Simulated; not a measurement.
**Computed properties of GaS (P6_3/mmc)**

What experiment reports for this phase, and the runs try to reproduce:
- band gap: about 2.52 eV (optical gap from photocurrent edge; photoconductivity spectroscopy; linear extrapolation of photocurrent edge on 300-350 nm flakes; direct or indirect not distinguished; “Growth and Liquid-Phase Exfoliation of GaSe1−xSx Crystals”, 2022, pmc:9605154)
- band gap: 2.53 eV (indirect gap from photomodulated reflectance; 300 K; photomodulated reflectance; Literature value, inferred from photomodulated reflectance; crystal mainly beta with some epsilon polytype; quoted in “Vapor-liquid-solid growth of highly-mismatched semiconductor nanowires with high-fidelity van der Waals layer stacking”, 2022, arxiv:2211.03366)
- band gap: 2.59 eV (indirect fundamental gap; 77 K; Literature value quoted in introduction; method not stated; quoted in “Vapor-liquid-solid growth of highly-mismatched semiconductor nanowires with high-fidelity van der Waals layer stacking”, 2022, arxiv:2211.03366)

The calculated numbers come from an electronic-structure code. Non-magnetic throughout.

Structure: an 8-atom cell of GaS started from a crystallographic database, at its r2SCAN+rVV10 minimum. Space group P6_3/mmc (No. 194), hexagonal; conventional cell a = 3.580 Å, c = 15.563 Å, 21.59 Å³ an atom. Ga is surrounded by 3 S at 2.33 Å and 1 Ga at 2.44 Å; S is surrounded by 3 Ga at 2.33 Å.

```
Ga S
1.0
     3.57951    0.00000    0.00000
    -1.78975    3.09994    0.00000
     0.00000    0.00000   15.56312
Ga S
4 4
Direct
  0.33333 0.66667 0.17170
  0.66667 0.33333 0.67170
  0.33333 0.66667 0.32830
  0.66667 0.33333 0.82830
  0.33333 0.66667 0.60286
  0.66667 0.33333 0.10286
  0.33333 0.66667 0.89714
  0.66667 0.33333 0.39714
```

Relaxed lattice by functional, symmetry kept:

| functional | k mesh | a (Å) | c (Å) | volume (Å³/atom) |
| --- | --- | --- | --- | --- |
| PBE-D3(BJ) | 12×12×2 | 3.590 | 15.451 | 21.56 |
| r2SCAN+rVV10 | 12×12×2 | 3.580 | 15.563 | 21.59 |

Gaps on the r2SCAN+rVV10 cell, each the least over its mesh and the special points:

| level | k mesh | gap (eV) | kind | edges | least direct gap (eV) |
| --- | --- | --- | --- | --- | --- |
| PBE | 12×12×2 | 1.62 | indirect | Γ → M | 1.76 |
| PBE+SOC | 12×12×2 | 1.62 | indirect | Γ → M | 1.76 |
| r2SCAN | 12×12×2 | 1.91 | indirect | Γ → M | 2.27 |
| HSE06 | 6×6×2 | 2.33 | indirect | Γ → M | 2.76 |
| PBE0 | 6×6×2 | 3.02 | indirect | Γ → M | 3.43 |

PBE: smearing of 0.02 eV; the others have fixed occupations.
Wave cutoffs: 420 eV, 500 eV (r2SCAN).

The HSE06 gap is indirect, 2.33 eV (Γ to M), below the direct gap of 2.76 eV at Γ. Spin-orbit coupling changes the PBE gap by 0.00 eV, to 1.62 eV.

r2SCAN covers 40 % of the step from PBE to HSE06. For gaps to 0.1 eV, spin-orbit coupling (up to 0.01 eV here) can be left out. Among these functionals the gap stays indirect.

Comparison with experiment:
- Also reported, of a kind that the calculated least gap can't be set against (optical): 2.52 eV.
- Gap, measured 2.53 eV (indirect), one of 2 reports from 2.53 to 2.59 eV: PBE 1.62 (-0.91), PBE+SOC 1.62 (-0.91), r2SCAN 1.91 (-0.62), HSE06 2.33 (-0.20), PBE0 3.02 (+0.49) eV.
Measured gaps include zero-point and thermal shifts, optical ones also the exciton binding, and spin-orbit coupling, which only the levels marked +SOC hold. Reports marked as nanostructured, strained, doped, implanted or mixed samples, and transport gaps, were set aside.

The meshes of the hybrids are coarse, so their gaps aren't converged to the digits shown.

Run times: 7 timed runs behind this (inputs of 8 atoms) needed 8.3 s to 2.5 min of wall time each (median 26 s), on 2 threads of AMD EPYC 7R13 (Zen 3), plus one NVIDIA H100 GPU for 3 of the runs. Of these: PBE band structure, 11 s on 2 threads; r2SCAN single point, 13 s on 2 threads; PBE-D3(BJ) relaxation, 26 s on 2 threads; HSE06 single point, 54 s on one NVIDIA H100 GPU, with 2 threads; r2SCAN+rVV10 relaxation, 71 s on 2 threads; PBE0 single point, 2.5 min on one NVIDIA H100 GPU, with 2 threads. Each time covers all that its run computed. The hosts were shared, and the program was a development build.
